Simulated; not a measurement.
# Varying the input for ZrAu2

All trials start from this input:

```yaml
crystal:
  lattice:
    - [-1.78522135, 1.78522135, 4.41547012]
    - [1.78522135, -1.78522135, 4.41547012]
    - [1.78522135, 1.78522135, -4.41547012]
  atoms:
    - { symbol: Zr, position: [0.0, 0.0, 0.0] }
    - { symbol: Au, position: [0.66831812, 0.66831812, 0.0] }
    - { symbol: Au, position: [0.33168188, 0.33168188, 0.0] }
basis:
  ecutwfc: 420
kpoints:
  mp_grid: { grid: [6, 6, 6] }
hamiltonian:
  xc: pbe
scf:
  occupations: { method: gaussian, width: 0.1 }
output:
  forces: true
  stress: true
  eigenvalues: true
```

Command:

```bash
dft run input.yaml --threads 1 --pin off --max-ram 1331MiB --backend cpu --events-out ev --progress --plain --runs-dir out
```

The run converges in 7 SCF iterations on 30 irreducible k-points: pressure 2.39 GPa, largest force 0.022 eV/Å, no gap.

These settings were drawn at random to show what each does; none of the numbers is a converged property of the crystal. Each trial's input is given as a difference from the reference's; energies are extrapolated to zero smearing where there is one, and pressure is positive in compression.

Problem. Trial 1:

```diff
 basis:
-  ecutwfc: 420
+  ecutwfc: "35 Ry"
 hamiltonian:
-  xc: pbe
+  xc: pw92
 scf:
+  max_iter: 0
```

What happens?

Solution. The program refuses the input:

```text
Error: invalid value for `scf.max_iter`: must be ≥ 1; got 0
```

Next try, with these keys changed back:

```diff
 scf:
-  max_iter: 0
+  max_iter: 100
```

The run converges in 6 SCF iterations on 30 irreducible k-points: pressure -8.09 GPa, largest force 0.009 eV/Å, no gap.

Problem. Trial 2:

```diff
 basis:
-  ecutwfc: 420
+  ecutrho_ratio: 2
 kpoints:
-  mp_grid: { grid: [6, 6, 6] }
+  mp_grid: { grid: [2, 4, 2] }
+  band_path: { path: [[0, 0, 0], [0.5, 0, 0], [0.5, 0.5, 0.5]], npoints: 8 }
 hamiltonian:
-  xc: pbe
+  xc: pw92
 scf:
+  max_iter: 52
```

What happens?

Solution. The run converges in 7 SCF iterations on 9 irreducible k-points: pressure -7.72 GPa, largest force 0.269 eV/Å, no gap. It warns that the density cutoff lies under the recommended one; that the mesh lowers the symmetry.

Problem. Trial 3:

```diff
 scf:
-  occupations: { method: gaussian, width: 0.1 }
+  occupations: { method: fixed, width: 0.1 }
+  n_extra_bands: 0
+  max_iter: 62
```

What does the program give?

Solution. The run converges in 7 SCF iterations on 30 irreducible k-points: energy 2.19 meV per atom above the reference, pressure 2.42 GPa, largest force 0.030 eV/Å, no gap. It warns that bands overlap at the filling; that the bands looked metallic on the way; that the smearing width isn't read.

Problem. Trial 4 (volume scaled):

```diff
 crystal:
   lattice:
-    - [-1.78522135, 1.78522135, 4.41547012]
-    - [1.78522135, -1.78522135, 4.41547012]
-    - [1.78522135, 1.78522135, -4.41547012]
+    - [-1.8372471035, 1.8372471035, 4.5441478104]
+    - [1.8372471035, -1.8372471035, 4.5441478104]
+    - [1.8372471035, 1.8372471035, -4.5441478104]
   atoms:
-    - { symbol: Zr, position: [0.0, 0.0, 0.0] }
+    - { symbol: Zr, position: [0.0, 0.0, 0.0], spin: 0.1 }
 basis:
-  ecutwfc: 420
+  ecutwfc: "47 Ry"
 kpoints:
-  mp_grid: { grid: [6, 6, 6] }
+  mp_grid: { kspacing: 0.99 }
 scf:
+  lower_state_search: "off"
 output:
+  populations: true
+magnetization:
+  spin_polarized: true
```

What happens?

Solution. The run converges in 16 SCF iterations on 6 irreducible k-points: energy 54.2 meV per atom above the reference, pressure -8.90 GPa, largest force 0.082 eV/Å, cell moment 0.00 μB. It warns that the starting moments were lost.

Problem. Trial 5:

```diff
 kpoints:
-  mp_grid: { grid: [6, 6, 6] }
+  mp_grid: { grid: [1, 6, 1], shift: [0.5, 0.5, 0.5] }
 scf:
-  occupations: { method: gaussian, width: 0.1 }
+  occupations: { method: tetrahedron }
+  n_extra_bands: 5
```

What happens?

Solution. The run converges in 8 SCF iterations on 3 irreducible k-points: energy 656 meV per atom below the reference, pressure 2.84 GPa, largest force 0.703 eV/Å, gap on the sampled k-points 0.39 eV (the reference is a metal, so it comes from the sampling or the changed settings). It warns that the printed bands weren't solved further after the SCF; that the mesh lowers the symmetry; that forces and stress under tetrahedra may miss the energy's slope.

Time and hardware: 6 of the runs behind this (inputs of 3 atoms) needed 1.9 to 12 s of wall time each (median 6.1 s), on one thread (processor not recorded). The program was a development build.
